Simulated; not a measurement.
Al₂O₃ (P-3m1), a vibration from a frozen displacement

All numbers below come from DFT PBE+D3(BJ), scalar-relativistic, plane waves, PAW. The runs took a 420 eV cutoff, a Γ-centred 12×12×4 mesh and Gaussian smearing (0.05 eV). No spin polarisation. Energies are free energies at this smearing, counted from the undisturbed cell; pressure is positive in compression.

Zero of the scan (relaxed at this level; this form isn't the usual structure):

```xyz
5
Lattice="2.9963 0.0000 0.0000 -1.4982 2.5949 0.0000 0.0000 0.0000 7.4489" Properties=species:S:1:pos:R:3 pbc="T T T"
Al    0.0000    0.0000    2.0507
Al    0.0000    0.0000    5.3983
O     0.0000    1.7299    1.4551
O     1.4982    0.8650    5.9939
O     0.0000    0.0000    3.7245
```

Atom 5 (O) is moved by x along the Cartesian unit vector (0.000, 0.000, 1.000); the cell and all other atoms stay fixed. The cell's volume is 57.92 Å³; the moved atoms weigh 15.999 u together and the others 85.961 u. Some rows repeat others by symmetry and weren't run.

```csv
x (Å),ΔE (meV/cell),total force on the moved atoms along the move (eV/Å),pressure (GPa)
-0.2000,1303.66,14.0574,7.8998
-0.1667,884.32,11.1857,5.3926
-0.1333,554.51,8.6081,3.3966
-0.1000,307.38,6.2674,1.8854
-0.0667,135.28,4.0915,0.8242
-0.0333,33.50,2.0164,0.1930
0.0000,0.00,0.0000,-0.0154
0.0333,33.50,-2.0164,0.1930
0.0667,135.28,-4.0915,0.8242
0.1000,307.38,-6.2674,1.8854
0.1333,554.51,-8.6081,3.3966
0.1667,884.32,-11.1857,5.3926
0.2000,1303.66,-14.0574,7.8998
```

What frequency belongs to this motion?

The force constant is k = −dF/dx = 60.553 eV/Å², from the parabola through x = -0.0333, 0 and 0.0333. In every cell the moved atoms swing against the rest, so the mass is μ = m₁m₂/(m₁ + m₂) = 13.489 u, and ν̃ = 521.5 cm⁻¹ × √(|k|/μ) = 1105 cm⁻¹. The pattern needn't be a normal mode: ν̃² is then a weighted mean of the squared nonzero frequencies at the zone centre of this cell, taken without macroscopic field, so it lies between the lowest and the highest of them.

How far does the harmonic law reach?

At x = -0.200 Å, kx²/2 = 1211.05 meV against the computed 1303.66 meV (+7.6 %): the well is still close to harmonic there.

The pressure changes with x². What does that say about the frequency under compression?

With E = k(V)x²/2, k ∝ V^(−2γ) and x scaling with the cell as V^(1/3), P − P0 = −∂E/∂V = (2γ − 2/3) ΔE/V. At x = 0.0667 Å, V(P − P0) = 57.92 × 0.83969 / 160.2 eV = 303.54 meV and ΔE = 135.28 meV, so γ = 1/3 + V(P − P0)/(2ΔE) = 1.46. This is the Grüneisen parameter of the motion under uniform scaling of the cell: shrinking the cell evenly by 1 % in volume raises the frequency by about 1.46 %.

Cost: 7 runs of about 0.81 core-minutes in all, on Arm Neoverse V2 (shared hosts).

The moving oxygen sits midway in a straight Al-O-Al bridge, so the displacement compresses one bond while stretching the other. Both bonds are markedly shorter than those in corundum, as expected for an oxygen shared by only two aluminium atoms. Their stiffness, together with the light oxygen mass, explains the high value of 1105 cm⁻¹, which belongs to an antisymmetric bridge stretch and not to a typical corundum vibration.

Inversion symmetry cancels the odd anharmonic terms of the two bonds. What remains is a positive even contribution, because repulsion in the shortened bond grows faster than the restoring force weakens in the stretched one. The same bond anharmonicity probably accounts for most of the positive Grüneisen parameter. Under hydrostatic pressure the frequency would probably rise less per unit of volume lost, since the open gap between the oxide layers should close before the stiff bridges shorten. The steep axial well doesn't show that the straight bridge is stable against sideways bending, typically a much softer motion.
